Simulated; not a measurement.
## GaFe$_{3}$N: what changed settings do

All trials start from this input:

```yaml
crystal:
  lattice:
    - [3.728742, 0.0, 0.0]
    - [0.0, 3.728742, 0.0]
    - [0.0, 0.0, 3.728742]
  atoms:
    - { symbol: Ga, position: [0.5, 0.5, 0.5] }
    - { symbol: Fe, position: [0.5, 0.0, 0.0], spin: 4.0 }
    - { symbol: Fe, position: [0.0, 0.5, 0.0], spin: 4.0 }
    - { symbol: Fe, position: [0.0, 0.0, 0.5], spin: 4.0 }
    - { symbol: "N", position: [0.0, 0.0, 0.0] }
basis:
  ecutwfc: 420
kpoints:
  mp_grid: { grid: [4, 4, 4] }
hamiltonian:
  xc: pbe
scf:
  occupations: { method: gaussian, width: 0.1 }
  lower_state_search: "off"
output:
  forces: true
  stress: true
  eigenvalues: true
  populations: true
magnetization:
  spin_polarized: true
```

Command:

```bash
dft run input.yaml --threads 1 --pin off --max-ram 1331MiB --backend cpu --events-out ev --progress --plain --runs-dir out
```

The run converges in 11 SCF iterations on 10 irreducible k-points: pressure 8.88 GPa, no gap, cell moment 4.70 μB.

The inputs are trials, many of them unsound on purpose. Their numbers show the effect of the settings and aren't properties of the material. Each trial's input is given as a difference from the reference's; energies are extrapolated to zero smearing where there is one, and pressure is positive in compression. Charged cells sit in a uniform background, and their pressures hang on that convention.

Trial 1:

```diff
 crystal:
   atoms:
-    - { symbol: Ga, position: [0.5, 0.5, 0.5] }
-    - { symbol: Fe, position: [0.5, 0.0, 0.0], spin: 4.0 }
-    - { symbol: Fe, position: [0.0, 0.5, 0.0], spin: 4.0 }
-    - { symbol: Fe, position: [0.0, 0.0, 0.5], spin: 4.0 }
+    - { symbol: Ga, position: [0.5, 0.5, 0.5], spin: -0.11 }
+    - { symbol: Fe, position: [0.5, 0.0, 0.0], spin: 1.64 }
+    - { symbol: Fe, position: [0.0, 0.5, 0.0], spin: 1.64 }
+    - { symbol: Fe, position: [0.0, 0.0, 0.5], spin: 1.64 }
 scf:
-  occupations: { method: gaussian, width: 0.1 }
+  occupations: { method: fermi_dirac, width: "100 K" }
```

The run converges in 14 SCF iterations on 10 irreducible k-points: energy 0.01 meV per atom below the reference, pressure 8.22 GPa, no gap, cell moment 4.56 μB.

Trial 2:

```diff
 crystal:
   atoms:
-    - { symbol: Ga, position: [0.5, 0.5, 0.5] }
-    - { symbol: Fe, position: [0.5, 0.0, 0.0], spin: 4.0 }
-    - { symbol: Fe, position: [0.0, 0.5, 0.0], spin: 4.0 }
-    - { symbol: Fe, position: [0.0, 0.0, 0.5], spin: 4.0 }
+    - { symbol: Ga, position: [0.5, 0.5, 0.5], spin: -0.11 }
+    - { symbol: Fe, position: [0.5, 0.0, 0.0], spin: 1.64 }
+    - { symbol: Fe, position: [0.0, 0.5, 0.0], spin: 1.64 }
+    - { symbol: Fe, position: [0.0, 0.0, 0.5], spin: 1.64 }
+total_charge: 2
 basis:
+  ecutrho_ratio: 2
 kpoints:
-  mp_grid: { grid: [4, 4, 4] }
+  mp_grid: { grid: [1, 1, 1] }
 hamiltonian:
-  xc: pbe
+  xc: lda
 scf:
+  eigensolver: { mixed_precision: false }
+  max_iter: 89
```

The run converges in 13 SCF iterations on 1 irreducible k-point: pressure 58.34 GPa (with the neutralising background of the charged cell), no gap, cell moment 8.00 μB. It warns that the density cutoff lies under the recommended one.

Trial 3:

```diff
 crystal:
   atoms:
-    - { symbol: Ga, position: [0.5, 0.5, 0.5] }
-    - { symbol: Fe, position: [0.5, 0.0, 0.0], spin: 4.0 }
-    - { symbol: Fe, position: [0.0, 0.5, 0.0], spin: 4.0 }
-    - { symbol: Fe, position: [0.0, 0.0, 0.5], spin: 4.0 }
+    - { symbol: Ga, position: [0.5, 0.5, 0.5], spin: -0.11 }
+    - { symbol: Fe, position: [0.5, 0.0, 0.0], spin: 1.64 }
+    - { symbol: Fe, position: [0.0, 0.5, 0.0], spin: 1.64 }
+    - { symbol: Fe, position: [0.0, 0.0, 0.5], spin: 1.64 }
 hamiltonian:
+  dispersion: d3bjatm
 scf:
+  n_extra_bands: 0
+  max_iter: 79
```

The program refuses the input:

```text
Error: inconsistent input (scf.n_extra_bands): n_bands = 33 cannot host the net starting moment |Σ_I m_I| = 4.8100 μB: with N_el = 66 the majority spin channel must hold (N_el + |M|)/2 = 35.4050 electrons at no more than one per band — at least 36 bands (33 bands cap the reachable moment at 2·n_bands − N_el = 0.0000 μB) …
```

Next try, with these keys changed back:

```diff
 scf:
-  n_extra_bands: 0
```

The run converges in 16 SCF iterations on 10 irreducible k-points: pressure 4.40 GPa, no gap, cell moment 4.70 μB.

Trial 4:

```diff
 crystal:
   atoms:
-    - { symbol: Ga, position: [0.5, 0.5, 0.5] }
-    - { symbol: Fe, position: [0.5, 0.0, 0.0], spin: 4.0 }
-    - { symbol: Fe, position: [0.0, 0.5, 0.0], spin: 4.0 }
-    - { symbol: Fe, position: [0.0, 0.0, 0.5], spin: 4.0 }
+    - { symbol: Ga, position: [0.5, 0.5, 0.5], spin: -0.11 }
+    - { symbol: Fe, position: [0.5, 0.0, 0.0], spin: 1.64 }
+    - { symbol: Fe, position: [0.0, 0.5, 0.0], spin: 1.64 }
+    - { symbol: Fe, position: [0.0, 0.0, 0.5], spin: 1.64 }
 kpoints:
-  mp_grid: { grid: [4, 4, 4] }
+  mp_grid: { kspacing: 1.1 }
 hamiltonian:
-  xc: pbe
+  xc: blyp
 scf:
+  mixing: { ndim: 6, q_tf: 0.38 }
+  algorithm: density_mixing
+  max_iter: 80
+  convergence: { dr2_threshold: "1e-5 eV" }
```

The run converges in 26 SCF iterations on 4 irreducible k-points: pressure 20.33 GPa, no gap, cell moment 4.64 μB. It warns that the SCF threshold is loose for the forces; that the state wasn't tested for a lower one; that the SCF threshold is loose for the stress.

Wall time of the runs with 5 atoms in the input, where recorded: LDA single point, 2.7 s; BLYP single point, 7.7 s; PBE single point (2 runs), 8.8 to 8.9 s each; PBE+D3(BJ)+ATM single point, 11 s. They ran on one thread (processor not recorded). Each time covers all that its run computed. The program was a development build.
